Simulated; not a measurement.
# FeSb (P6_3/mmc): band structure with PBEsol

Aim: the band structure of FeSb with PBEsol.

All numbers are computed with an electronic-structure code; they aren't measurements. Logs are shortened: lines on timing, memory, paths and dates and some standing lists are left out, and cuts for length are marked.

### 1 Starting point

Symmetry: P6_3/mmc, No. 194, hexagonal system. The conventional cell has a = 4.060 Å, b = 4.060 Å, c = 5.130 Å, α = 90.00°, β = 90.00°, γ = 120.00°. Around Sb (site symmetry -6m2) lie 6 Fe at 2.67 Å. Fe (site symmetry -3m) is surrounded by 2 Fe at 2.56 Å and 6 Sb at 2.67 Å.

### 2 Band structure, PBEsol, collinear spin, ferromagnetic start

input.yaml

```yaml
crystal:
  lattice:
    - [4.06, 0.0, 0.0]
    - [-2.03, 3.5160631394, 0.0]
    - [0.0, 0.0, 5.13]
  atoms:
    - { symbol: Sb, position: [0.6666666667, 0.3333333333, 0.75] }
    - { symbol: Sb, position: [0.3333333333, 0.6666666667, 0.25] }
    - { symbol: Fe, position: [0.0, 0.0, 0.5], spin: 3.0 }
    - { symbol: Fe, position: [0.0, 0.0, 0.0], spin: 3.0 }
hamiltonian:
  xc: pbesol
  pseudopotentials: { kind: paw }
magnetization:
  spin_polarized: true
kpoints:
  mp_grid: { grid: [8, 8, 5] }
  band_path:
    path:
      - [[0.0, 0.0, 0.0], [0.5, 0.0, 0.0], [0.3333333333, 0.3333333333, 0.0], [0.0, 0.0, 0.0], [0.0, 0.0, 0.5], [0.5, 0.0, 0.5], [0.3333333333, 0.3333333333, 0.5], [0.0, 0.0, 0.5]]
      - [[0.5, 0.0, 0.5], [0.5, 0.0, 0.0]]
      - [[0.3333333333, 0.3333333333, 0.0], [0.3333333333, 0.3333333333, 0.5]]
    npoints: 14
scf:
  occupations: { method: fermi_dirac, width: 0.05 }
  n_extra_bands: 10
output:
  forces: true
  stress: true
  eigenvalues: true
  fatbands: true
  write_density: true
  write_potential: true
  elf: true
  volumetric_format: npy
```

Potentials or basis: built-in PAW.

Launch:

```console
> dft run input.yaml --threads 2 --pin off --max-ram 5632MiB --backend cpu --events-out ev --progress --plain --runs-dir out
```

Log:

```text
Warning: RAYON_NUM_THREADS=2 ignored (pool sized by the plan → 2); use --threads N
scf.n_extra_bands = 10 over 31 filled bands (N_el = 62.0): the run solves 41 bands
Engine: dft, x86_64-unknown-linux-gnu
Pseudopotentials: kind: paw
Pseudopotential: Sb, paw, valence charge 15, recommended cutoff 420 eV (normal), Sb.paw
Pseudopotential: Fe, paw, valence charge 16, recommended cutoff 420 eV (normal), Fe.paw
Functional definition: PBEsol
  exchange = pbesol_x
  correlation = pbesol_c
Crystal: 4 atoms, lattice volume = 73.232 Å³
Basis set: ecut = 420 eV, 1421 PW (Γ), exchange–correlation on 60×60×72 points (8 copies of the dense FFT grid, shifted against one another)
Bands: 41, of which v1, the nominal top of the filled ones, is band 31 counted from 1 (30 counted from 0)
Symmetry: 24 space group operations
Space group: P63/mmc (ITA 194), of the structure as read, at distance tolerance 4.2e-5 Å
Magnetic group: BNS 194.263 (UNI 1493), of the structure as read, at distance tolerance 4.2e-5 Å
k-points: 30 of 320
Non-local potential: Sb, projectors of the file, l = 0: 2, l = 1: 2, l = 2: 2, l = 3: 2
Non-local potential: Fe, projectors of the file, l = 0: 3, l = 1: 2, l = 2: 3, l = 3: 1
PAW form: soft (Blöchl's): semilocal exchange-correlation on the pseudo side does not see the compensation charge
PAW frozen core: Sb, regenerated for the run's functional, and the local potential with it (the file was generated under x = pbe(κ = 0.804, μ = 0.2195149727645171), c = pbe(β = 0.06672455060314922))
PAW frozen core: Fe, regenerated for the run's functional, and the local potential with it (the file was generated under x = pbe(κ = 0.804, μ = 0.2195149727645171), c = pbe(β = 0.06672455060314922))
PAW one-centre angular grid: Sb, 590 points (default); XC on 64 Gauss nodes
PAW one-centre angular grid: Fe, 590 points (default); XC on 64 Gauss nodes
Initial density: superposition of atomic densities (chi_scale 0.1, normalization cell)
Starting moments: Σ|m| = 6 μB on 2 of 4 sites
Initial wavefunctions: pseudopotential atomic-orbital guess
Functional: x = pbesol(κ = 0.804, μ = 0.12345679012345678), c = pbesol(β = 0.046)
iter 1 solved again at ethr=1.94e-3 eV; its pass at ethr=3.10e-3 eV (dr2=1.20e0 eV) is discarded
SCF iter   1: F=—  HF=-21712.257951 eV  |F-HF|=—  |Δ(HF+E_count)|=         —  Δρ=5.68e-2 (↑5.68e-2 ↓4.48e-2)  dr2=1.22e0  dr2_m=1.50e0  M=3.874 μB ∫|m|=4.433 μB  β_m=0.30  ethr=1.94e-3  ⟨swp⟩=1.0  Hψ=12775  notcnv=0
Mixer restart at iter 1: flushing history
preconditioner: auto → Kerker (q_TF=auto, 2.654 Å⁻¹)  [metal: Δε(μ)=0.006 eV  Ē_g=18.328 eV  σ=0.050 eV  W_gap=0.03  n_scr=22 (ndim 8)  ℏωp=29.4 eV  f_vac=0.000  D(μ)=4.92/eV (n_scr^D=52)]
spin=Collinear: Kerker preconditioning applied to the charge; magnetization (m = ρ↑ − ρ↓) channel mixes plain (no charge-response kernel on spin).
SCF iter   2: F=—  HF=-21712.619651 eV  |F-HF|=—  |Δ(HF+E_count)|=   3.62e-1  Δρ=4.23e-2 (↑3.59e-2 ↓4.23e-2)  dr2=1.16e0  dr2_m=8.92e-1  M=3.740 μB ∫|m|=4.314 μB  β_m=0.65  ethr=1.94e-3  ⟨swp⟩=2.0  Hψ=2817  notcnv=0
SCF iter   3: F=—  HF=-21714.018513 eV  |F-HF|=—  |Δ(HF+E_count)|=    1.40e0  Δρ=3.01e-2 (↑3.01e-2 ↓2.04e-2)  dr2=4.19e-1  dr2_m=3.51e-1  M=3.189 μB ∫|m|=3.789 μB  β_m=0.82  ethr=1.87e-3  ⟨swp⟩=3.1  Hψ=4352  notcnv=0  defer=1
SCF iter   4: F=—  HF=-21713.657700 eV  |F-HF|=—  |Δ(HF+E_count)|=   3.61e-1  Δρ=5.15e-3 (↑2.46e-3 ↓5.15e-3)  dr2=3.62e-2  dr2_m=4.16e-3  M=2.710 μB ∫|m|=3.308 μB  β_m=0.81  ethr=6.76e-4  ⟨swp⟩=2.9  Hψ=4823  notcnv=0  defer=166
SCF iter   5: F=—  HF=-21713.727249 eV  |F-HF|=—  |Δ(HF+E_count)|=         —  Δρ=1.10e-2 (↑6.72e-3 ↓1.10e-2)  dr2=2.04e-1  dr2_m=3.99e-3  M=2.739 μB ∫|m|=3.307 μB  β_m=0.81  ethr=5.84e-5  ⟨swp⟩=2.0  Hψ=4841  notcnv=0  defer=167
Mixer restart at iter 5: flushing history
SCF iter   6: F=—  HF=-21713.844230 eV  |F-HF|=—  |Δ(HF+E_count)|=   1.17e-1  Δρ=1.45e-2 (↑1.45e-2 ↓4.42e-3)  dr2=5.54e-2  dr2_m=4.77e-2  M=2.953 μB ∫|m|=3.524 μB  β_m=0.69  ethr=5.84e-5  ⟨swp⟩=3.0  Hψ=5503  notcnv=0  defer=166
SCF iter   7: F=—  HF=-21713.798984 eV  |F-HF|=—  |Δ(HF+E_count)|=   4.52e-2  Δρ=6.85e-3 (↑1.20e-3 ↓6.85e-3)  dr2=4.09e-2  dr2_m=9.08e-3  M=2.930 μB ∫|m|=3.501 μB  β_m=0.21  ethr=5.84e-5  ⟨swp⟩=2.3  Hψ=4977  notcnv=0  defer=165
SCF iter   8: F=—  HF=-21713.800223 eV  |F-HF|=—  |Δ(HF+E_count)|=   1.24e-3  Δρ=4.06e-3 (↑4.06e-3 ↓2.82e-3)  dr2=3.23e-3  dr2_m=7.15e-3  M=2.986 μB ∫|m|=3.563 μB  β_m=0.61  ethr=5.84e-5  ⟨swp⟩=2.0  Hψ=3545  notcnv=0  defer=165
SCF iter   9: F=—  HF=-21713.797894 eV  |F-HF|=—  |Δ(HF+E_count)|=   2.33e-3  Δρ=1.38e-3 (↑1.38e-3 ↓1.26e-3)  dr2=6.19e-4  dr2_m=1.07e-3  M=3.000 μB ∫|m|=3.581 μB  β_m=0.70  ethr=5.22e-6  ⟨swp⟩=2.0  Hψ=4137  notcnv=0  defer=165
SCF iter  10: F=—  HF=-21713.797623 eV  |F-HF|=—  |Δ(HF+E_count)|=   2.71e-4  Δρ=2.87e-4 (↑1.76e-4 ↓2.87e-4)  dr2=4.29e-5  dr2_m=3.20e-5  M=3.017 μB ∫|m|=3.601 μB  β_m=0.85  ethr=9.98e-7  ⟨swp⟩=2.0  Hψ=3785  notcnv=0  defer=165
SCF iter  11: F=—  HF=-21713.797613 eV  |F-HF|=—  |Δ(HF+E_count)|=   9.98e-6  Δρ=5.17e-5 (↑3.11e-5 ↓5.17e-5)  dr2=6.16e-7  dr2_m=9.87e-7  M=3.019 μB ∫|m|=3.604 μB  β_m=0.84  ethr=6.92e-8  ⟨swp⟩=2.0  Hψ=3226  notcnv=0  defer=165
SCF iter  12: F=—  HF=-21713.797614 eV  |F-HF|=—  |Δ(HF+E_count)|=   5.91e-7  Δρ=3.16e-5 (↑1.53e-5 ↓3.16e-5)  dr2=2.91e-7  dr2_m=3.46e-7  M=3.019 μB ∫|m|=3.604 μB  β_m=0.92  ethr=9.93e-10  ⟨swp⟩=2.0  Hψ=3729  notcnv=0  defer=165
SCF iter  13: F=—  HF=-21713.797614 eV  |F-HF|=—  |Δ(HF+E_count)|=   3.67e-7  Δρ=5.27e-6 (↑1.84e-6 ↓5.27e-6)  dr2=4.23e-8  dr2_m=4.20e-9  M=3.018 μB ∫|m|=3.603 μB  β_m=0.91  ethr=4.69e-10  ⟨swp⟩=2.0  Hψ=3663  notcnv=0  defer=165
SCF iter  14: F=-21713.797614 eV  HF=-21713.797614 eV  |F-HF|=4.34e-9  |Δ(HF+E_count)|=   5.57e-9  Δρ=1.42e-6 (↑9.69e-7 ↓1.42e-6)  dr2=4.88e-9  dr2_m=5.17e-11  M=3.018 μB ∫|m|=3.603 μB  ethr=6.83e-11  ⟨swp⟩=11.3  Hψ=14982  notcnv=0
SCF 1 converged in 14 iterations: F = -21713.797614 eV  dr2 = 4.88e-9
NSCF: frozen V_eff on 129 k-points
SCF converged after 14 iterations
Magnetization: 3.0179 μB (32.5089 up, 29.4911 down)
Absolute magnetization: 3.6045 μB (∫|ρ↑−ρ↓|, with the PAW one-centre terms)
Spin contamination: 0.1115 ħ² per cell (⟨S²⟩ above its minimum at these occupations)
Per-site moments (μB) at R_I (Å): [(-0.06455671502376653, 1.1021811334739477), (-0.06455671502376711, 1.102181133473948), (1.6187339444500712, 1.0580625), (1.6187339444500706, 1.0580625)]
Free energy (F): -21713.797614 eV
Harris-Foulkes:  -21713.797614 eV  (|F-HF|=4.34e-9)
Internal energy: -21713.758146 eV  (E = F + TS)
E sigma→0 (E₀):  -21713.777880 eV
Entropy (-TS):   -0.039468 eV (-9.867 meV/atom)
Fermi energy:    14.109742 eV
--- Per-component energies (eV) ---
  E_band       = -768.172808
  E_kinetic    = 1121.128058
  E_local      = -7980.381011  (includes V_loc(G=0)·N_el)
  E_nonlocal   = 1174.696983
  E_hartree    = 3504.047951
  E_xc         = -509.138972
  E_vxc        = -496.259406  (∫ρ·V_xc dr)
  E_paw        = -11676.155382  (= ΣΔE_a)
  E_vpaw       = -1595.459246  (= ΣTr[D̂ρ^β])
  E_aug_tail   = 0.001676  (compensation charges beyond the density's cutoff)
  E_ewald      = -7348.979566
  E_core_change = 1.022117  (= ΣΔE_core)
  E_smearing   = -0.039468  (= −TS)
  E_closure    = 0.000000  (closes the sum)
  Σ components = -21713.797614   (vs F -21713.797614, Δ=0.00e0)
--- Forces (eV/Å), atoms counted from 1 ---
  atom   1  Sb    -0.00000000     0.00000000     0.00000000
  atom   2  Sb    -0.00000000     0.00000000     0.00000000
  atom   3  Fe     0.00000000    -0.00000000     0.00000000
  atom   4  Fe     0.00000000    -0.00000000    -0.00000000
  max |Σ_I F_I| component: 3.24e-17 eV/Å
--- Stress (GPa, compression-positive) ---
       -8.251574      -0.000000       0.000000
       -0.000000      -8.251574      -0.000000
        0.000000      -0.000000     -10.687424
  P = ⅓ Tr σ = -9.0635 GPa (-90.635 kbar)
--- Band table (eV; the first three rows and the last of 60) ---
  k-point 0 ↑: bands = ["-73.1480", "-73.1272", "-39.6149", "-39.4264", "-39.2746", "-39.2746", "-39.2549", "-39.2549", "-14.7819", "-14.7819", "-14.7645", "-14.7487", "-14.7290", "-14.7290", "-14.7070", "-14.7070", "-14.7053", "-14.7053", "1.7931", "6.1179", "8.5070", "10.2883", "10.2883", "11.0888", "11.6356", "11.6356", "12.4612", "12.4612", "13.0946", "13.0946", "14.7244", "14.7244", "14.8465", "16.9201", "16.9201", "17.0838", "17.9616", "19.5018", "20.5214", "20.5214", "22.3642"]
  k-point 1 ↑: bands = ["-73.1460", "-73.1292", "-39.5971", "-39.4445", "-39.2727", "-39.2727", "-39.2568", "-39.2568", "-14.7784", "-14.7784", "-14.7628", "-14.7500", "-14.7377", "-14.7377", "-14.7040", "-14.7040", "-14.7033", "-14.7033", "2.0169", "5.1204", "9.6904", "10.4350", "10.4350", "11.2604", "11.7418", "11.7418", "12.1554", "12.1554", "12.8217", "12.8217", "14.5087", "15.2343", "15.2343", "16.8827", "16.8827", "16.9174", "17.6034", "19.8461", "20.1925", "20.1925", "21.4294"]
  k-point 2 ↑: bands = ["-73.1408", "-73.1344", "-39.5502", "-39.4919", "-39.2678", "-39.2678", "-39.2617", "-39.2617", "-14.7683", "-14.7683", "-14.7586", "-14.7537", "-14.7535", "-14.7535", "-14.7014", "-14.7014", "-14.7004", "-14.7004", "2.6796", "3.7488", "10.8555", "10.8555", "11.2942", "11.4845", "11.4845", "11.6183", "12.0317", "12.0317", "12.4232", "12.4232", "14.1848", "15.1965", "16.0833", "16.0833", "16.6726", "16.6726", "18.8428", "19.9030", "19.9030", "19.9824", "20.3100"]
  k-point 29 ↓: bands = ["-71.3362", "-71.3294", "-37.6628", "-37.5994", "-37.5674", "-37.5671", "-37.5608", "-37.5605", "-14.7888", "-14.7871", "-14.7854", "-14.7629", "-14.7558", "-14.7551", "-14.7241", "-14.7211", "-14.7193", "-14.7163", "4.6533", "4.8107", "8.7552", "9.1150", "9.6689", "10.5851", "12.6283", "12.6431", "13.2484", "13.7774", "13.8863", "13.9079", "14.4367", "14.5139", "14.7920", "14.9008", "18.1335", "18.7891", "20.9251", "21.1693", "22.1900", "22.6921", "22.9388"]
```

It took 14 s on 2 threads of Intel Xeon 6975P-C (Granite Rapids), shared host; peak memory 0.64 GiB.

What came out:

* Free energy: -21713.7976 eV
* Pressure: -9.1 GPa
* Band gap on the k mesh: none (metal or under the smearing width)
* Net moment: 3.02 μB per cell
* Absolute moment: 3.60 μB per cell
* Site moments: Sb -0.06; Fe +1.62 μB

Levels at the corners of the path, in eV from the Fermi level:
Spin up:
| point | band 31 | band 32 | band 33 | band 34 | band 35 | band 36 |
| --- | --- | --- | --- | --- | --- | --- |
| Γ | 0.61 | 0.61 | 0.74 | 2.81 | 2.81 | 2.97 |
| M | -1.13 | -1.05 | -1.00 | -0.09 | 1.87 | 3.89 |
| K | -1.04 | -1.04 | -0.11 | -0.11 | 0.92 | 0.92 |
| Γ | 0.61 | 0.61 | 0.74 | 2.81 | 2.81 | 2.97 |
| A | 0.39 | 0.39 | 2.32 | 2.32 | 2.32 | 2.32 |
| L | -1.49 | -1.49 | 0.49 | 0.49 | 1.98 | 1.98 |
| H | -1.02 | -1.02 | -0.89 | -0.89 | 4.48 | 4.48 |
| A | 0.39 | 0.39 | 2.32 | 2.32 | 2.32 | 2.32 |
| L | -1.49 | -1.49 | 0.49 | 0.49 | 1.98 | 1.98 |
| M | -1.13 | -1.05 | -1.00 | -0.09 | 1.87 | 3.89 |
| K | -1.04 | -1.04 | -0.11 | -0.11 | 0.92 | 0.92 |
| H | -1.02 | -1.02 | -0.89 | -0.89 | 4.48 | 4.48 |
Spin down:
```
point  band 28  band 29  band 30  band 31  band 32  band 33
    Γ    -0.36     0.64     0.64     0.86     0.86     2.03
    M    -0.69    -0.37     0.02     0.10     0.78     0.88
    K    -0.33    -0.33    -0.11     0.82     0.82     0.87
    Γ    -0.36     0.64     0.64     0.86     0.86     2.03
    A    -0.39    -0.39    -0.39     0.69     0.69     2.99
    L    -0.42    -0.11    -0.11    -0.05    -0.05     1.50
    H    -0.60    -0.21    -0.21     0.46     0.46     0.57
    A    -0.39    -0.39    -0.39     0.69     0.69     2.99
    L    -0.42    -0.11    -0.11    -0.05    -0.05     1.50
    M    -0.69    -0.37     0.02     0.10     0.78     0.88
    K    -0.33    -0.33    -0.11     0.82     0.82     0.87
    H    -0.60    -0.21    -0.21     0.46     0.46     0.57
```

Caveat: spin-orbit coupling is left out, which moves the levels of the heavy elements; only a ferromagnetic start was run, and an antiferromagnetic order may lie lower in energy; the PAW data sets come from PBE, with cores solved anew for the run's functional, which leaves a small shift of forces and pressure.

### 3 The reference run

An earlier run on the cell as given: functional PBEsol; potentials or basis built-in PAW; cutoff 420 eV (not typed: the program's choice for these potentials); k mesh 8 × 8 × 5; occupations fermi-dirac, width 0.05 eV; collinear spin, ferromagnetic start; starting moments [0.0, 0.0, 3.0, 3.0] μB.

- Pressure: -9.1 GPa
- Band gap on the k mesh: none (metal or under the smearing width)
- Net moment: 3.02 μB per cell
- Absolute moment: 3.60 μB per cell
- Site moments: Sb -0.06; Fe +1.62 μB
